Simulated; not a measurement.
The system is Al2O3.

```
Al O
1.0
     2.39880    1.38495    4.46271
    -2.39880    1.38495    4.46271
     0.00000   -2.76990    4.46271
Al O
4 6
Cartesian
  0.0000 0.0000 9.2806
  0.0000 0.0000 4.1075
  0.0000 0.0000 6.6941
  0.0000 0.0000 0.0000
  -0.6910 -1.2973 5.4640
  -1.4690 -0.0502 7.9241
  0.7780 -1.2471 7.9241
  -0.7780 1.2471 5.4640
  1.4690 0.0502 5.4640
  0.6910 1.2973 7.9241
```

Measurements of this composition are mostly on another form, of space group No. 167.

- Program: an electronic-structure code
- Task: relaxation of cell and atoms
- Functional: BLYP
- Dispersion: D3(BJ)
- Potentials or basis: built-in PAW
- Cutoff: 420 eV (not typed: the program's choice for these potentials)
- k mesh: 7 × 7 × 7
- Occupations: fermi-dirac, width 0.05 eV
- Spin: no spin polarisation

At the start: volume 8.90 Å³/atom.

**Question.** How do energy, volume and symmetry change on relaxing?

**Answer.** It ends after 9 steps and the volume is 8.96 Å³/atom (+0.7 %); space group R-3 (No. 148, to 0.05 Å).

The path:
```tsv
step	energy change (eV)	largest force (eV/Å)	volume (Å³)
1	0.0000	0.2524	88.96
2	-0.0099	0.2588	89.16
3	-0.0144	0.1928	89.57
4	-0.0189	0.0728	89.26
5	-0.0183	0.0048	89.55
6	-0.0184	0.0007	89.53
7	-0.0223	0.0008	89.53
8	-0.0221	0.0003	89.56
9	-0.0224	0.0003	89.56
```

Final structure:
```yaml
crystal:
  lattice:
    - [2.40950, 1.39113, 4.45298]
    - [-2.40950, 1.39113, 4.45298]
    - [0.00000, -2.78225, 4.45298]
  atoms:
    - { symbol: Al, position: [0.69548, 0.69548, 0.69548] }
    - { symbol: Al, position: [0.30452, 0.30452, 0.30452] }
    - { symbol: Al, position: [0.50000, 0.50000, 0.50000] }
    - { symbol: Al, position: [0.00000, 0.00000, 0.00000] }
    - { symbol: O, position: [0.10755, 0.39663, 0.72266] }
    - { symbol: O, position: [0.27734, 0.89245, 0.60337] }
    - { symbol: O, position: [0.60337, 0.27734, 0.89245] }
    - { symbol: O, position: [0.39663, 0.72266, 0.10755] }
    - { symbol: O, position: [0.72266, 0.10755, 0.39663] }
    - { symbol: O, position: [0.89245, 0.60337, 0.27734] }
```

Caveat: the plane-wave basis is chosen anew once the cell has moved, so the energies of steps on either side of that aren't comparable; the pressure holds a Pulay correction of +1.0 GPa for the finite cutoff; the PAW data sets come from PBE, with cores solved anew for the run's functional, which leaves a small shift of forces and pressure.

Cost: the BLYP+D3(BJ) cell relaxation behind this (10 atoms in its input) needed 29 s (wall time) on 4 threads of Arm Neoverse V1, with a peak memory of 0.49 GiB. Command: `dft run input.yaml --threads 4 --pin off --max-ram 11264MiB --backend cpu --events-out ev --progress --plain --runs-dir out`. The host was shared with other jobs. The program was a development build.
